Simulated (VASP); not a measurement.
Here is a VASP 6.6.1 calculation.

Contents of INCAR:

```
  PREC = Accurate
  ENCUT = 520
  EDIFF = 1E-7
  ISMEAR = 0
  SIGMA = 0.1
  LREAL = False
  LASPH = True
  NELM = 150
  ALGO = Fast
  ISIF = 2
  LWAVE = False
  LCHARG = False
  ISPIN = 2
  MAGMOM = 2.67 -0.82 -0.82 0
  LORBIT = 11
  LMAXMIX = 4
  GGA = PE
  NBANDS = 34
```

File KPOINTS:

```
regular mesh
0
Gamma
  16 16 16
```

Contents of POSCAR:

```
Mn3Si
1.0
    0.0000000000      2.8211339223      2.8211339223
    2.8211339223      0.0000000000      2.8211339223
    2.8211339223      2.8211339223      0.0000000000
Mn Si
3 1
Direct
    0.5000000000      0.5000000000      0.5000000000
    0.2500000000      0.2500000000      0.2500000000
    0.7500000000      0.7500000000      0.7500000000
    0.0000000000      0.0000000000      0.0000000000
```

Potentials or basis: VASP PAW PBE potentials, release 64 (Mn_pv, Si).

Run with:

```sh
$ cat potpaw_PBE.64/Mn_pv/POTCAR potpaw_PBE.64/Si/POTCAR > POTCAR
$ mpirun -np 1 vasp_std > vasp.out
```

Question: What does it give for the net moment?

Answer: 1.01 μB per cell.

Question: Predict the band gap on the k mesh.

Answer: None (metal or under the smearing width).

Question: Predict the site moments.

Answer: Mn +2.52, -0.79; Si +0.04 μB.

Timing: the PBE single point behind this (4 atoms in its input) took 5.4 min of wall time on one MPI rank of Intel Xeon 6975P-C (Granite Rapids). The host was shared with other jobs.
